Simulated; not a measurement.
Input and command of a calculation (plane waves; scalar-relativistic PAW potentials unless the input names others):

```yaml
crystal:
  lattice:
    - [0.0, 2.4385, 2.4385]
    - [2.4385, 0.0, 2.4385]
    - [2.4385, 2.4385, 0.0]
  atoms:
    - { symbol: "Y", position: [0.0, 0.0, 0.0] }
    - { symbol: "N", position: [0.5, 0.5, 0.5] }
basis:
  ecutwfc: 420
kpoints:
  mp_grid: { grid: [12, 12, 12] }
hamiltonian:
  xc: pbe
scf:
  max_iter: 100
output:
  forces: true
  eigenvalues: true
  stress: true
```

```bash
dft run input.yaml --threads 1 --pin off --max-ram 2560MiB --backend cpu --events-out ev --progress --plain --runs-dir out
```

Task: What will the program do with this input?

Result: The program refuses it, because of no occupation method (scf.occupations: {"method": "gaussian", "width": 0.01} → not typed). With the sound run's settings it is accepted.

Abridged log:
```
Error: YAML parse error: `scf.occupations.method` is required: fixed only where the cell keeps a band gap throughout the run, explicit beside scf.occupations.values (under evaluate: without them), else a smearing such as fermi_dirac (scf.occupations.width is optional; its entry in the input reference gives the default)
```